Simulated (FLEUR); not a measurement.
# FeSi2 (Linzhiite) (P4/mmm) in FLEUR: single point with PBE

Aim: the single point of FeSi2 (Linzhiite) with PBE.

Program: FLEUR MaX-R8.1 (later development tree). These are calculated values, not measurements. Logs are shortened: lines on timing, memory, paths and dates and some standing lists are left out, and cuts for length are marked.

### Step 1. The structure

It takes space group P4/mmm (No. 123, tetragonal). The conventional cell has a = 2.684 Å, b = 2.684 Å, c = 5.128 Å, α = 90.00°, β = 90.00°, γ = 90.00°. Fe (site symmetry 4/mmm) has 8 Si at 2.35 Å and 4 Fe at 2.68 Å as nearest neighbours. Si (site symmetry 4mm) has 4 Fe at 2.35 Å and 5 Si at 2.36 to 2.68 Å as nearest neighbours.

### Step 2. Single point, PBE, collinear spin, ferromagnetic start

Contents of inp.xml:

```xml
<?xml version="1.0" encoding="UTF-8" standalone="no"?>
<fleurInput fleurInputVersion="0.39">
   <comment>
      FeSi2                                                                                               
   </comment>
   <calculationSetup>
      <cutoffs Kmax="5.24" Gmax="16.2" GmaxXC="16.2" numbands="0"/>
      <scfLoop itmax="60" minDistance="0.00001" maxIterBroyd="15" imix="Anderson" alpha="0.05" precondParam="0.0" spinf="2.0" sdNocoIR="T"/>
      <coreElectrons ctail="T" frcor="F" kcrel="0" coretail_lmax="0"/>
      <xcFunctional name="pbe" relativisticCorrections="F"/>
      <magnetism jspins="2"/>
      <soc l_soc="F" theta="0.0" phi="0.0" spav="F"/>
      <expertModes spex="0" secvar="F"/>
      <geometryOptimization l_f="T" forcealpha="1.0" forcemix="BFGS" epsdisp="0.0005" epsforce="0.0002"/>
      <ldaU l_linMix="F" mixParam="0.05" spinf="1.0"/>
   </calculationSetup>
   <cell>
      <bzIntegration valenceElectrons="40.0" mode="hist" fermiSmearingEnergy="0.00183747">
         <kPointListSelection listName="default-1"/>
         <!-- k-points included here -->
         <xi:include xmlns:xi="http://www.w3.org/2001/XInclude" href="kpts.xml"> </xi:include>
      </bzIntegration>
      <!-- symmetry operations included here -->
      <xi:include xmlns:xi="http://www.w3.org/2001/XInclude" href="sym.xml"> </xi:include>
      <bulkLattice scale="1.0">
         <bravaisMatrix>
            <row-1>    5.0720249184263997     0.0000000000000000     0.0000000000000000</row-1>
            <row-2>    0.0000000000000000     5.0720249184263997     0.0000000000000000</row-2>
            <row-3>    0.0000000000000000     0.0000000000000000     9.6905155669488003</row-3>
         </bravaisMatrix>
      </bulkLattice>
   </cell>
   <atomSpecies>
      <species name="Iron (Fe) 4.500" element="Fe" atomicNumber="26">
         <mtSphere radius="2.12" gridPoints="721" logIncrement="0.017"/>
         <atomicCutoffs lmax="9" lnonsphr="9"/>
         <electronConfig flipSpins="F">
            <coreConfig>(1s1/2) (2s1/2) (2p1/2) (2p3/2)</coreConfig>
            <valenceConfig>(3s1/2) (3p1/2) (3p3/2) (4s1/2) (3d3/2) (3d5/2)</valenceConfig>
            <stateOccupation state="(3d3/2)" spinUp="2.0" spinDown="0.4"/>
            <stateOccupation state="(3d5/2)" spinUp="3.0" spinDown="0.6"/>
         </electronConfig>
         <energyParameters s="4" p="4" d="3" f="4"/>
         <lo type="SCLO" l="0" n="3" eDeriv="0"/>
         <lo type="SCLO" l="1" n="3" eDeriv="0"/>
         <lo type="SCLO" l="1" n="3" eDeriv="1"/>
         <lo type="SCLO" l="2" n="3" eDeriv="2"/>
         <lo type="SCLO" l="3" n="4" eDeriv="2"/>
      </species>
      <species name="Silicon (Si)" element="Si" atomicNumber="14">
         <mtSphere radius="1.87" gridPoints="639" logIncrement="0.018"/>
         <atomicCutoffs lmax="8" lnonsphr="8"/>
         <electronConfig flipSpins="F">
            <coreConfig>(1s1/2)</coreConfig>
            <valenceConfig>(2s1/2) (2p1/2) (2p3/2) (3s1/2) (3p1/2) (3p3/2)</valenceConfig>
            <stateOccupation state="(3p1/2)" spinUp="0.333333" spinDown="0.333333"/>
            <stateOccupation state="(3p3/2)" spinUp="0.666667" spinDown="0.666667"/>
         </electronConfig>
         <energyParameters s="3" p="3" d="3" f="4"/>
         <lo type="SCLO" l="0" n="2" eDeriv="0"/>
         <lo type="SCLO" l="1" n="2" eDeriv="0"/>
         <lo type="SCLO" l="2" n="3" eDeriv="2"/>
         <lo type="SCLO" l="3" n="4" eDeriv="2"/>
      </species>
   </atomSpecies>
   <atomGroups>
      <atomGroup species="Iron (Fe) 4.500">
         <relPos label="                   1">.0000000000 .0000000000 .0000000000</relPos>
         <force calculate="T" relaxXYZ="TTT"/>
      </atomGroup>
      <atomGroup species="Silicon (Si)">
         <relPos label="                   2">1.000/2.000 1.000/2.000 -.2700000000</relPos>
         <relPos label="                   3">1.000/2.000 1.000/2.000 .2700000000</relPos>
         <force calculate="T" relaxXYZ="TTT"/>
      </atomGroup>
   </atomGroups>
   <output dos="F" band="F" slice="F">
      <checks vchk="F" cdinf="F"/>
      <bandDOS minEnergy="-.5*Htr" maxEnergy="0.5*Htr" sigma="0.015" storeEVData="T"/>
      <vacuumDOS vacdos="F" integ="F" star="F" nstars="0" locx1="0.0" locy1="0.0" locx2="0.0" locy2="0.0" nstm="0" tworkf="0.0"/>
      <unfoldingBand unfoldBand="F" supercellX="1" supercellY="1" supercellZ="1"/>
      <plotting iplot="0" polar="F">
         <plot TwoD="T" vec1="  1.0  0.0  0.0" vec2="  0.0  1.0  0.0" vec3="  0.0  0.0  1.0" zero="  0.0  0.0  0.0" file="plot"/>
      </plotting>
      <chargeDensitySlicing numkpt="0" minEigenval="0.0" maxEigenval="0.0" nnne="0" pallst="F"/>
      <specialOutput eonly="F"/>
      <moessbauerParams electricFieldGradient="T" isomerShift="T" coreHyperfine="T" valenceHyperfine="T"/>
      <magneticCircularDichroism mcd="F" energyLo="-10.0" energyUp="0.0"/>
   </output>
  <!-- We include the file relax.xml here to enable relaxations (see documentation) -->
  <xi:include xmlns:xi="http://www.w3.org/2001/XInclude" href="relax.xml"> <xi:fallback/> </xi:include>
</fleurInput>
```

Contents of crystal.txt:

```
FeSi2
&input cartesian=F /
2.6840000000  0.0000000000  0.0000000000
0.0000000000  2.6840000000  0.0000000000
0.0000000000  0.0000000000  5.1280000000
1.8897261246
1.0 1.0 1.0

3
26 0.0000000000  0.0000000000  0.0000000000 : 4.500
14 0.5000000000  0.5000000000  0.7300000000
14 0.5000000000  0.5000000000  0.2700000000

&kpt div1=10 div2=10 div3=5 gamma=T /
```

Potentials or basis: all-electron, FLAPW.

The run is started by

```bash
inpgen -f crystal.txt -profile fastHighL
# inp.xml edited to the form shown
fleur_MPI
```

What it wrote:

```text
Welcome to FLEUR        (www.flapw.de)
      MaX-Release 8.1          (www.max-centre.eu)

 ========== k-point set info ==========
 Selected k-point list: default-1
 k-point list type: mesh
 10 x 10 x 5
 Number of k points: 63

 ------------Calculation Setup---------------------------
 Number of MPI-tasks      :            1
 Number of PE/node        :            1
 Number of OMP-threads    :            1
 Most efficient MPI parallelization for:
           1           3           7           9          21          63
 Additional eigenvalue parallelization possible
 Number of basis functions:          725
 Approximate size of matrices (H+S) per k-point:         0.008 GB
 --------------------------------------------------------
 Iteration:     1   Distance:      42.78662324 me/bohr^3
 Iteration:     2   Distance:      39.03494803 me/bohr^3
 Iteration:     3   Distance:      30.41560528 me/bohr^3
 Iteration:     4   Distance:      12.33314242 me/bohr^3
 Iteration:     5   Distance:      13.96486581 me/bohr^3
 Iteration:     6   Distance:       9.27136121 me/bohr^3
 Iteration:     7   Distance:      11.97811578 me/bohr^3
 Iteration:     8   Distance:      10.57268808 me/bohr^3
 Iteration:     9   Distance:       3.65390748 me/bohr^3
 Iteration:    10   Distance:       2.92657111 me/bohr^3
[... 22 lines left out ...]
 Iteration:    33   Distance:       0.00370521 me/bohr^3
 Iteration:    34   Distance:       0.00305864 me/bohr^3
 Iteration:    35   Distance:       0.00281643 me/bohr^3
 Iteration:    36   Distance:       0.00100943 me/bohr^3
 Iteration:    37   Distance:       0.00077916 me/bohr^3
 Iteration:    38   Distance:       0.00092853 me/bohr^3
 Iteration:    39   Distance:       0.00022266 me/bohr^3
 Iteration:    40   Distance:       0.00031550 me/bohr^3
 Iteration:    41   Distance:       0.00016532 me/bohr^3
 Iteration:    42   Distance:       0.00000705 me/bohr^3
 Reset of history

 ********************************************************************
 Run finished successfully
 Stop message:
   Structural relaxation: new displacements generated
 ********************************************************************
```

It took 22 min on 1 thread of Arm Neoverse V1, shared host; peak memory 0.11 GiB.

What came out:

```yaml
Free_energy: -50420.5162 eV
Largest_force: 0.465 eV/Å
Band_gap_on_the_k_mesh: none (metal or under the smearing width)
Net_moment: 0.09 μB per cell
Site_moments: Fe +0.10; Si -0.00 μB
Valence_electrons_inside_the_program's_atomic_spheres: Fe 14.78; Si 9.45 (radii Fe 2.12, Si 1.87 bohr)
```

Forces in eV/Å, atoms in the order of the input:
```
Fe   0.000  0.000  0.000
Si   0.000  0.000 -0.465
Si   0.000  0.000  0.465
```

Levels at points of the mesh, in eV from the Fermi level:
Spin up:
```
           k point  band 16  band 17  band 18  band 19  band 20  band 21  band 22  band 23  band 24  band 25
(0.00, 0.00, 0.00)    -3.68    -1.71    -1.57    -1.57    -0.71     4.53     4.53     6.42     7.14     7.96
(0.00, 0.50, 0.00)    -4.50    -3.87    -3.24    -2.16    -1.15     0.05     1.39     2.27     7.85     8.59
(0.50, 0.50, 0.00)    -4.48    -4.48    -3.26    -2.29     0.06     0.38     2.58     2.98     2.98     3.42
```
Spin down:
```tsv
k point	band 16	band 17	band 18	band 19	band 20	band 21	band 22	band 23	band 24	band 25
(0.00, 0.00, 0.00)	-3.52	-1.62	-1.51	-1.51	-0.66	4.53	4.53	6.41	7.18	7.98
(0.00, 0.50, 0.00)	-4.50	-3.87	-3.13	-2.12	-1.09	0.19	1.44	2.36	7.84	8.59
(0.50, 0.50, 0.00)	-4.48	-4.48	-3.25	-2.22	0.30	0.37	2.64	2.99	2.99	3.46
```

Core levels (eV from the Fermi level):
```
atom                                                   levels
1 Fe  1s1/2 -6990.6, 2s1/2 -812.7, 2p1/2 -699.8, 2p3/2 -687.3
2 Si                                            1s1/2 -1781.0
3 Si                                            1s1/2 -1781.0
```

Caveat: the moment fell far below its start of 4.5 μB, so a state of higher moment may lie lower in energy.
